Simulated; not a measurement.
# LaTe: convergence with k mesh

Input of the first run (k mesh 2 × 2 × 2); the others differ in this setting and in those tied to it:

File input.yaml:

```yaml
crystal:
  lattice:
    - [3.936092, 0.0, 0.0]
    - [0.0, 3.936092, 0.0]
    - [0.0, 0.0, 3.936092]
  atoms:
    - { symbol: La, position: [0.0, 0.0, 0.0] }
    - { symbol: Te, position: [0.5, 0.5, 0.5] }
hamiltonian:
  xc: r2scan
  pseudopotentials: { kind: paw_fr }
  hubbard: { sites: [{ species: La, l: f, u_eff: 7.0 }] }
magnetization:
  noncollinear: true
  spin_orbit: true
kpoints:
  mp_grid: { grid: [2, 2, 2] }
scf:
  occupations: { method: cold, width: 0.05 }
output:
  forces: true
  stress: true
  eigenvalues: true
```

Potentials or basis: built-in PAW.

Command:

```console
$ dft run input.yaml --threads 2 --pin off --max-ram 5632MiB --backend cpu --events-out ev --progress --plain --runs-dir out
```

The cell comes from a database or a generator and needn't be the stable form of this composition.

Hardware: 2 threads of Arm Neoverse V2, on a shared host.

Q: The values tried are 2 × 2 × 2, 3 × 3 × 3, 4 × 4 × 4, 5 × 5 × 5, 6 × 6 × 6, 8 × 8 × 8, 9 × 9 × 9, 11 × 11 × 11, loosest first. From which on does the energy stay within 1 meV/atom of the tightest run that finished?

A: From 9 × 9 × 9 on.

| k mesh | energy less the tightest run, at zero smearing (meV/atom) | pressure (GPa) | SCF cycles | CPU time (s) | peak memory (GiB) |
| --- | --- | --- | --- | --- | --- |
| 2 × 2 × 2 | 306.87 | 4.73 | 11 | 14 | 0.69 |
| 3 × 3 × 3 | -11.53 | 1.61 | 8 | 12 | 0.69 |
| 4 × 4 × 4 | -11.33 | 1.94 | 9 | 20 | 0.77 |
| 5 × 5 × 5 | -12.15 | 1.85 | 8 | 20 | 0.77 |
| 6 × 6 × 6 | 5.49 | 2.07 | 8 | 35 | 0.84 |
| 8 × 8 × 8 | 2.07 | 1.93 | 8 | 50 | 0.95 |
| 9 × 9 × 9 | -0.78 | 1.94 | 8 | 50 | 0.95 |
| 11 × 11 × 11 | 0.00 | 1.90 | 8 | 77 | 1.1 |

Against the tightest run, the pressure stays within 0.1 GPa from 8 × 8 × 8 on. Meshes of other sizes hit other points, so gaps and Fermi surfaces needn't settle smoothly. The tightest run that finished is the yardstick and may itself not be fully converged.

Caveat, for the tightest run too: the magnetic or orbital state may not be the lowest; U without spin polarisation on a metal has little footing; the PAW data sets come from PBE, with cores solved anew for the run's functional, which leaves a small shift of forces and pressure; the U is typed as a test and isn't derived for this compound.
